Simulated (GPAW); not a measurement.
Runs of GPAW 26.7.0 on Ti2AlC. The structure is hexagonal, space group P6_3/mmc (No. 194). Conventional cell: a = 3.057 Å, b = 3.057 Å, c = 13.686 Å, α = 90.00°, β = 90.00°, γ = 120.00°. Ti (site symmetry 3m) is surrounded by 3 C at 2.11 Å. Around Al (site symmetry -6m2) lie 6 Ti at 2.88 Å and 6 Al at 3.06 Å. C (site symmetry -3m) is surrounded by 6 Ti at 2.11 Å. The cell comes from a database or a generator and needn't be the stable form of this composition.

```csv
task,level,potentials or basis,k mesh,cutoff (eV),maxiter,band path,band points,convergence,gap on the mesh (eV),pressure (GPa),largest force (eV/Å)
band structure,LDA,"the program's PAW data sets (release 1.2.1) made for this functional, pw",7 × 7 × 2,800,150,"GMKGALHA,LM,KH",60,-,-,-6.9,0.48
single point,PBEsol,"PAW data sets generated in the run's folder for this functional, pw",10 × 10 × 2,800,150,-,-,-,none,-2.8,0.28
band structure,r2SCAN,"GPAW PAW data sets (gpaw-data 1.2.1), pw",7 × 7 × 2,800,150,"GMKGALHA,LM,KH",60,-,-,0.1,(b)
band structure,PBEsol,"PAW data sets generated in the run's folder for this functional, pw",7 × 7 × 2,800,150,"GMKGALHA,LM,KH",60,-,-,(a),0.28
single point,LDA,"the program's PAW data sets (release 1.2.1) made for this functional, pw",8 × 8 × 2,600,120,-,-,default,none,-7.0,0.51
```

Alike in all rows: no spin polarisation; cell as given; smearing fermi-dirac 0.05 eV.

Question: Fill in the values left out.

Answer: (a) -2.9; (b) 0.06.

Caveats: the PAW data sets were made with another functional, which shifts forces and pressure a little (some runs); the cutoff is short for stress and forces, so pressures can be off by a GPa or more (some runs).

A k mesh can miss the band edges.

A gap of «none» marks a metal or a gap under the smearing width.

Not every run made on this cell is shown here.

Wall times with 8 atoms in the input: PBEsol single point, 2.9 min; LDA single point, 3.1 min; PBEsol band structure, 6 min; LDA band structure, 6.1 min; r2SCAN band structure, 13 min. They ran on one thread of Arm Neoverse N1 or Arm Neoverse V2. This isn't a like-for-like benchmark. The hosts were shared with other jobs.
